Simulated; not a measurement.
# ThP (P1): notebook

One crystal, ThP, is run at these levels: PBE, LDA, PBE+D3(BJ); tasks: single point, relaxation of the atoms.

Everything below comes from runs of the program. Logs are shortened: lines on timing, memory, paths and dates and some standing lists are left out, and cuts for length are marked.

## (1) The cell of the first run

The typed cell holds 2 atoms: a = 4.118 Å, b = 4.118 Å, c = 4.118 Å, α = 60.00°, β = 60.00°, γ = 60.00°.

## (2) Single point, PBE (atoms moved at random, drawn with an rms of 0.1 Å)

File input.yaml:

```yaml
crystal:
  lattice:
    - [0.0, 2.912, 2.912]
    - [2.912, 0.0, 2.912]
    - [2.912, 2.912, 0.0]
  atoms:
    - { symbol: Th, position: [0.486255, 0.50304, 0.511459] }
    - { symbol: P, position: [0.019232, -0.006665, -0.015078] }
kpoints:
  mp_grid: { grid: [8, 8, 8] }
scf:
  occupations: { method: gaussian, width: 0.02 }
hamiltonian:
  xc: pbe
  pseudopotentials: { kind: all_electron, lapw: { basis_error: 0.001 } }
output:
  forces: true
  stress: true
  eigenvalues: true
```

Potentials or basis: all-electron LAPW, scalar-relativistic.

Command:

```
$ dft run input.yaml --threads 2 --pin off --max-ram 6144MiB --backend cpu --events-out ev --progress --plain --runs-dir out
```

Output:

```text
Warning: RAYON_NUM_THREADS=2 ignored (pool sized by the plan → 2); use --threads N
LAPW: plane waves up to 6.830 Å⁻¹, error target 1.0e-3 eV per atom; small_component_spin mean_spin; P in spheres of 1.246 Å, 13 of its electrons in bands, Dirac shells []; Th in spheres of 1.561 Å, 30 of its electrons in bands, Dirac shells [] (how accurate: hamiltonian.pseudopotentials.lapw.basis_error, Limitations)
Engine: dft, aarch64-unknown-linux-gnu
Pseudopotentials: kind: all_electron
Pseudopotential: Th, LAPW, valence charge 30, lapw/all_electron/scalar/gaussian/Th, Koelling and Harmon's equation, gaussian nucleus
Pseudopotential: P, LAPW, valence charge 13, lapw/all_electron/scalar/gaussian/P, Koelling and Harmon's equation, gaussian nucleus
Functional definition: PBE
  parameter kappa = 0.804
  parameter beta = 0.06672455060314922
  exchange = pbe_x(kappa = kappa, mu = beta*pi^2/3)
  correlation = pbe_c(beta = beta)
Crystal: 2 atoms, lattice volume = 49.386 Å³
Basis set: ecut = 177.73853973817623 eV, 283 PW (Γ), exchange–correlation at level 2
Bands: 26, of which v1, the nominal top of the filled ones, is band 22 counted from 1 (21 counted from 0)
Symmetry: 1 space group operations
Space group: P1 (ITA 1), of the structure as read, at distance tolerance 3.7e-5 Å
k-points: 260 of 512 (time reversal used)
Non-local potential: Th, projectors of the file, none
Non-local potential: P, projectors of the file, none
Initial density: superposition of atomic densities (chi_scale 0.1, normalization cell, long waves kept (reshape's long-wave potential 0.00 eV rms))
Initial wavefunctions: plane waves of lowest kinetic energy (no species holds an atomic orbital)
Functional: x = pbe(κ = 0.804, μ = 0.2195149727645171), c = pbe(β = 0.06672455060314922)
iter 1 solved again at ethr=2.27e-3 eV; its pass at ethr=1.00e-1 eV (dr2=9.77e-1 eV) is discarded
SCF iter   1: F=—  HF=-728615.092121 eV  |F-HF|=—  |Δ(HF+E_count)|=         —  Δρ=3.04e-2  dr2=9.78e-1  ethr=2.27e-3  ⟨swp⟩=2.0  Hψ=45165  notcnv=0
preconditioner: auto → Kerker (q_TF=auto, 2.666 Å⁻¹)  [metal: Δε(μ)=0.005 eV  Ē_g=11.401 eV  σ=0.020 eV  W_gap=0.14  n_scr=14 (ndim 8)  ℏωp=20.5 eV  f_vac=0.000  D(μ)=1.79/eV (n_scr^D=14)]
SCF iter   2: F=—  HF=-728614.920307 eV  |F-HF|=—  |Δ(HF+E_count)|=   1.72e-1  Δρ=1.99e-2  dr2=4.29e-1  ethr=2.27e-3  ⟨swp⟩=2.0  Hψ=21580  notcnv=0
SCF iter   3: F=—  HF=-728614.842852 eV  |F-HF|=—  |Δ(HF+E_count)|=   7.75e-2  Δρ=6.60e-3  dr2=4.72e-2  ethr=9.97e-4  ⟨swp⟩=2.0  Hψ=20414  notcnv=0
iter 4 solved again at ethr=6.42e-6 eV; its pass at ethr=1.10e-4 eV (dr2=2.76e-3 eV) is discarded
SCF iter   4: F=—  HF=-728614.845831 eV  |F-HF|=—  |Δ(HF+E_count)|=         —  Δρ=1.57e-3  dr2=2.74e-3  ethr=6.42e-6  ⟨swp⟩=2.0  Hψ=35672  notcnv=0
the basis was enlarged: its passes take 162.3 KiB over the memory plan, 2 of 2 planned eigensolver slots
SCF iter   5: F=—  HF=-728614.841546 eV  |F-HF|=—  |Δ(HF+E_count)|=   4.28e-3  Δρ=7.03e-4  dr2=1.96e-4  ethr=6.38e-6  ⟨swp⟩=3.0  Hψ=22297  notcnv=0
SCF iter   6: F=—  HF=-728614.841535 eV  |F-HF|=—  |Δ(HF+E_count)|=   1.16e-5  Δρ=3.00e-4  dr2=5.93e-5  ethr=4.56e-7  ⟨swp⟩=3.0  Hψ=21330  notcnv=0
SCF iter   7: F=—  HF=-728614.841546 eV  |F-HF|=—  |Δ(HF+E_count)|=   1.18e-5  Δρ=9.13e-5  dr2=5.25e-6  ethr=1.38e-7  ⟨swp⟩=2.5  Hψ=20537  notcnv=0
SCF iter   8: F=—  HF=-728614.841546 eV  |F-HF|=—  |Δ(HF+E_count)|=   3.46e-7  Δρ=3.11e-5  dr2=7.58e-7  ethr=1.22e-8  ⟨swp⟩=2.8  Hψ=20710  notcnv=0
SCF iter   9: F=—  HF=-728614.841546 eV  |F-HF|=—  |Δ(HF+E_count)|=   2.92e-8  Δρ=1.32e-5  dr2=1.43e-7  ethr=1.76e-9  ⟨swp⟩=2.1  Hψ=20445  notcnv=0
SCF iter  10: F=-728614.841546 eV  HF=-728614.841546 eV  |F-HF|=1.71e-8  |Δ(HF+E_count)|=   6.64e-9  Δρ=4.21e-6  dr2=1.59e-8  ethr=3.33e-10  ⟨swp⟩=2.0  Hψ=20416  notcnv=0
SCF 1 converged in 10 iterations: F = -728614.841546 eV  dr2 = 1.59e-8
SCF converged after 10 iterations
Free energy (F): -728614.841546 eV
Harris-Foulkes:  -728614.841546 eV  (|F-HF|=1.71e-8)
Internal energy: -728614.841153 eV  (E = F + TS)
E sigma→0 (E₀):  -728614.841350 eV
Entropy (-TS):   -0.000393 eV (-0.196 meV/atom)
Fermi energy:    17.074563 eV
--- Per-component energies (eV) ---
  E_band       = -3022.860672
  E_kinetic    = 868233.228318
  E_xc         = -13071.571145
  E_electrostatic = -1583776.498326  (all electrons and nuclei)
  E_smearing   = -0.000393  (= −TS)
  E_closure    = 0.000000  (closes the sum)
  E_atoms      = -728599.206907  (free atoms, spherical and without spin; not in F)
  Σ components = -728614.841546   (vs F -728614.841546, Δ=0.00e0)
  Basis errors (estimates in eV, not in F): energy 5.9e-4 per atom: plane waves 5.4e-4 (3.1e-4 summed), levels above the bands 0.0e0, relativity 4.6e-8, radial functions 4.3e-5, core shells 2.4e-7; eigenvalues (radial functions only) 1.2e-6; not estimated: angular momenta, meshes, grids; target (lapw.basis_error) 1.0e-3; muffin-tin radii P 1.246 Å, Th 1.561 Å
--- Forces (eV/Å), atoms counted from 1 ---
  atom   1  Th    -0.86767727     0.14978417     0.55108195
  atom   2  P      0.86768937    -0.14978701    -0.55109338
  max |Σ_I F_I| component: 1.21e-5 eV/Å
--- Stress (GPa, compression-positive) ---
        3.221472       0.071897       0.260212
        0.071897       2.106010      -0.043030
        0.260212      -0.043030       2.617156
  P = ⅓ Tr σ = 2.6482 GPa (26.482 kbar)
--- Band table (eV; the first three rows and the last of 260) ---
  k-point 0: bands = ["-258.4707", "-166.2617", "-166.2607", "-166.2605", "-150.6257", "-101.0971", "-101.0964", "-101.0955", "-66.8641", "-66.8633", "-66.8625", "-66.8593", "-66.8590", "-22.4102", "-0.1269", "-0.1157", "-0.1071", "6.0319", "15.3520", "15.3627", "15.3811", "17.2734", "17.3266", "17.3524", "18.3639", "18.4214"]
  k-point 1: bands = ["-258.4707", "-166.2617", "-166.2607", "-166.2605", "-150.6257", "-101.0971", "-101.0964", "-101.0955", "-66.8641", "-66.8633", "-66.8625", "-66.8593", "-66.8590", "-22.4039", "-0.3032", "-0.1342", "-0.1220", "6.3538", "14.6455", "14.9874", "15.0307", "17.1668", "17.4820", "17.5250", "18.7621", "18.7897"]
  k-point 2: bands = ["-258.4707", "-166.2617", "-166.2607", "-166.2605", "-150.6257", "-101.0971", "-101.0964", "-101.0955", "-66.8641", "-66.8633", "-66.8624", "-66.8593", "-66.8590", "-22.3887", "-0.6987", "-0.1636", "-0.1513", "7.1202", "13.4366", "14.3196", "14.3447", "17.2407", "17.9925", "18.0155", "19.2134", "19.2289"]
  k-point 259: bands = ["-258.4707", "-166.2617", "-166.2607", "-166.2605", "-150.6257", "-101.0971", "-101.0964", "-101.0955", "-66.8640", "-66.8632", "-66.8624", "-66.8593", "-66.8590", "-22.3670", "-1.1796", "-0.2019", "-0.1946", "8.3369", "11.9074", "13.6710", "13.6963", "18.1337", "18.6945", "18.7049", "19.4330", "19.4699"]
```

It took 36 s on 2 threads of Arm Neoverse V2, shared host; peak memory 0.56 GiB.

Results:

```
Free energy            : -728614.8415 eV
Pressure               : 2.6 GPa
Largest force          : 1.039 eV/Å
Band gap on the k mesh : none (metal or under the smearing width)
```

Forces on the atoms (eV/Å):
```
Th  -0.868  0.150  0.551
P    0.868 -0.150 -0.551
```

Stress tensor (GPa, compression positive):
```
 3.22  0.07  0.26
 0.07  2.11 -0.04
 0.26 -0.04  2.62
```

Levels at points of the mesh, in eV from the Fermi level:
```csv
k point,band 17,band 18,band 19,band 20,band 21,band 22,band 23,band 24,band 25,band 26
"(0.00, 0.00, 0.00)",-17.18,-11.04,-1.72,-1.71,-1.69,0.20,0.25,0.28,1.29,1.35
"(0.00, 0.00, -0.50)",-17.27,-8.76,-5.16,-3.42,-3.41,1.06,1.63,1.64,2.39,2.40
"(0.00, -0.50, 0.00)",-17.27,-8.74,-5.17,-3.41,-3.38,1.06,1.62,1.63,2.36,2.40
"(0.00, -0.50, -0.50)",-17.50,-10.47,-2.13,-1.77,-1.52,-1.40,2.01,2.05,2.30,2.32
"(-0.50, 0.00, 0.00)",-17.27,-8.77,-5.15,-3.43,-3.42,1.05,1.63,1.64,2.40,2.40
"(-0.50, 0.00, -0.50)",-17.51,-10.48,-2.29,-1.79,-1.53,-1.23,2.01,2.10,2.28,2.31
"(-0.50, -0.50, 0.00)",-17.50,-10.47,-2.24,-1.78,-1.52,-1.29,2.01,2.08,2.28,2.32
"(-0.50, -0.50, -0.50)",-17.27,-8.74,-5.17,-3.40,-3.38,1.06,1.62,1.63,2.36,2.40
```

Caveat: spin-orbit coupling is left out, which moves the levels of the heavy elements; forces of over 1 eV/Å show positions far from the minimum, so gaps and moduli don't describe the material at rest.

## (3) Single point, LDA (atoms moved at random, drawn with an rms of 0.1 Å)

input.yaml, as its differences from that of step 2:

```diff
@@ -13,3 +13,3 @@
 hamiltonian:
-  xc: pbe
+  xc: lda
   pseudopotentials: { kind: all_electron, lapw: { basis_error: 0.001 } }
```

Potentials or basis: all-electron LAPW, scalar-relativistic.

Command:

```
$ dft run input.yaml --threads 2 --pin off --max-ram 6144MiB --backend cpu --events-out ev --progress --plain --runs-dir out
```

Run time: 35 s. Hardware: 2 threads of Arm Neoverse V2, shared host; peak memory 0.56 GiB.

Results (log left out):

```
Free energy            : -728224.1292 eV
Pressure               : -2.3 GPa
Largest force          : 1.000 eV/Å
Band gap on the k mesh : none (metal or under the smearing width)
```

Forces in eV/Å, atoms in the order of the input:
```
Th  -0.835  0.144  0.531
P    0.835 -0.144 -0.531
```

Stress tensor (GPa, compression positive):
```
-1.78  0.07  0.24
 0.07 -2.84 -0.04
 0.24 -0.04 -2.34
```

Levels at points of the mesh, in eV from the Fermi level:
| k point | band 19 | band 20 | band 21 | band 22 | band 23 | band 24 |
| --- | --- | --- | --- | --- | --- | --- |
| (0.00, 0.00, 0.00) | -1.67 | -1.66 | -1.64 | 0.18 | 0.24 | 0.26 |
| (0.00, 0.00, -0.50) | -5.13 | -3.37 | -3.36 | 1.05 | 1.61 | 1.62 |
| (0.00, -0.50, 0.00) | -5.14 | -3.36 | -3.33 | 1.06 | 1.61 | 1.62 |
| (0.00, -0.50, -0.50) | -2.12 | -1.70 | -1.46 | -1.35 | 1.99 | 2.03 |
| (-0.50, 0.00, 0.00) | -5.12 | -3.38 | -3.37 | 1.05 | 1.62 | 1.62 |
| (-0.50, 0.00, -0.50) | -2.28 | -1.73 | -1.47 | -1.19 | 1.99 | 2.08 |
| (-0.50, -0.50, 0.00) | -2.23 | -1.72 | -1.46 | -1.25 | 1.99 | 2.06 |
| (-0.50, -0.50, -0.50) | -5.14 | -3.36 | -3.33 | 1.06 | 1.61 | 1.62 |

Caveat: spin-orbit coupling is left out, which moves the levels of the heavy elements; forces of over 1 eV/Å show positions far from the minimum, so gaps and moduli don't describe the material at rest.

(Continued in part 2 of 2.)
